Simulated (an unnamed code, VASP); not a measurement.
## One calculation of CsI, two programs

Contents of INCAR:

```
SYSTEM = CsI
ALGO = Fast
EDIFF = 1E-7
EDIFFG = -0.005
ENCUT = 600
GGA = CA
IBRION = 2
ISIF = 3
ISMEAR = 0
LASPH = .TRUE.
LCHARG = .FALSE.
LREAL = .FALSE.
LWAVE = .FALSE.
NELM = 60
NSW = 100
PREC = Accurate
SIGMA = 0.02
```

File KPOINTS:

```
k-points
0
G
  6 6 6
  0 0 0
```

File POSCAR:

```
CsI
1.0
    0.0000000000      3.9050812520      3.9050812520
    3.9050812520      0.0000000000      3.9050812520
    3.9050812520      3.9050812520      0.0000000000
Cs I
1 1
Direct
    0.0000000000      0.0000000000      0.0000000000
    0.5000000000      0.5000000000      0.5000000000
```

Input for the unnamed code:

```yaml
crystal:
  lattice:
    - [0.0, 3.905081252, 3.905081252]
    - [3.905081252, 0.0, 3.905081252]
    - [3.905081252, 3.905081252, 0.0]
  atoms:
    - { symbol: Cs, position: [0.0, 0.0, 0.0] }
    - { symbol: I, position: [0.5, 0.5, 0.5] }
basis:
  ecutwfc: 420
kpoints:
  mp_grid: { grid: [6, 6, 6] }
hamiltonian:
  xc: lda
scf:
  occupations: { method: gaussian, width: 0.02 }
output:
  forces: true
  stress: true
  eigenvalues: true
relax:
  adjacent_minimum: "off"
  f_tol: 0.005
  max_steps: 80
  cell: { stress_tol: 0.05 }
```

The cell comes from a database or a generator and needn't be the stable form of this composition.

Alike in both runs: task relaxation of cell and atoms; functional LDA; k mesh 6 × 6 × 6; occupations gaussian, width 0.02 eV; no spin polarisation.

```csv
,VASP,unnamed code
version,VASP 6.6.1,unnamed code
potentials or method,"VASP PAW LDA potentials, release 64 (Cs_sv, I)","scalar-relativistic, plane waves, PAW"
plane-wave cutoff (eV),600,420
valence electrons in the cell,16,26
```

|  | VASP | unnamed code | unnamed code less VASP |
| --- | --- | --- | --- |
| gap on the k mesh at the Fermi level, each at its own relaxed structure (eV) | 3.82 | 3.83 | +0.008 |
| relaxed volume (Å³/atom) | 52.12 | 51.88 | -0.245 |
| relaxed cell length with the largest relative difference (Å) | 5.283 | 5.274 | -0.0083 |
| energy change over the relaxation (meV/atom) | -34 | -36 | -2.0 |

The two sets of potentials don't hold the same shells in valence.

Caveats: spin-orbit coupling is left out, which moves the levels of the heavy elements. A hybrid or GW would open this gap; LDA tends to underestimate it. A k mesh can miss the band edges.
